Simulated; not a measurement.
Input of a run:

Contents of input.yaml:

```yaml
crystal:
  lattice:
    - [0.0, 2.8338, 2.8338]
    - [2.8338, 0.0, 2.8338]
    - [2.8338, 2.8338, 0.0]
  atoms:
    - { symbol: Se, position: [0.75, 0.75, 0.75] }
    - { symbol: Zn, position: [0.0, 0.0, 0.0] }
kpoints:
  mp_grid: { grid: [8, 8, 8] }
  band_path:
    path:
      - [0.0, 0.0, 0.0]
      - [0.5, 0.0, 0.5]
      - [0.5, 0.25, 0.75]
      - [0.375, 0.375, 0.75]
      - [0.0, 0.0, 0.0]
      - [0.5, 0.5, 0.5]
      - [0.625, 0.25, 0.625]
      - [0.5, 0.25, 0.75]
    npoints: 8
scf:
  occupations: { method: fermi_dirac, width: 0.05 }
hamiltonian:
  xc: r2scan
  pseudopotentials: { kind: all_electron, lapw: { basis_error: 0.001 } }
output:
  forces: true
  stress: true
  eigenvalues: true
```

Potentials or basis: all-electron LAPW, scalar-relativistic.

The run is started by

```bash
$ dft run input.yaml --threads 1 --pin off --max-ram 3072MiB --backend cpu --events-out ev --progress --plain --runs-dir out
```

Question: Estimate the band gap along the path.

Answer: 1.87 eV, direct.

Question: What does it give for the band gap on the k mesh?

Answer: 1.87 eV, direct.

Question: Estimate the pressure.

Answer: 0.0 GPa.

Levels at the corners of the path, in eV from the valence-band top:
```csv
point,band 19,band 20,band 21,band 22,band 23,band 24,band 25,band 26
Γ,-6.29,0.00,0.00,0.00,1.87,6.32,6.32,6.32
X,-6.10,-4.79,-2.23,-2.23,3.34,3.88,11.50,12.08
W,-5.98,-4.71,-2.82,-2.70,5.83,6.08,7.60,8.22
K,-6.02,-4.74,-3.14,-1.83,3.99,6.06,9.65,9.91
Γ,-6.29,0.00,0.00,0.00,1.87,6.32,6.32,6.32
L,-6.13,-5.30,-0.88,-0.88,3.06,6.87,6.87,9.07
U,-6.02,-4.74,-3.14,-1.83,3.99,6.06,9.65,9.91
W,-5.98,-4.71,-2.82,-2.70,5.83,6.08,7.60,8.22
```

**Experimental background.**

From “Alloy Disordering Effects on the Thermal Conductivity and Energy Gap Temperature Dependence of Cd1−xZnxSe Ternary Crystals Grown by the Bridgman Method”, 2023, pmc:10253836, for a bulk crystal of ZnSe at 300 K: band gap 2.695 ± 0.003 eV (an exciton energy, a little under the gap).

Against the measured gap of ZnSe, 2.695 eV (an exciton energy, a little under the gap; 300 K; “Alloy Disordering Effects on the Thermal Conductivity and Energy Gap Temperature Dependence of Cd1−xZnxSe Ternary Crystals Grown by the Bridgman Method”, 2023, pmc:10253836), the calculated 1.87 eV is off by -0.82 eV. Spin-orbit coupling on Se is left out. The value is that of r2SCAN, without temperature or zero-point motion.

The r2SCAN band structure behind this (2 atoms in its input) took 28 s of wall time on one thread of Arm Neoverse V1, with a peak memory of 0.33 GiB. The host was shared with other jobs. The program was a development build.
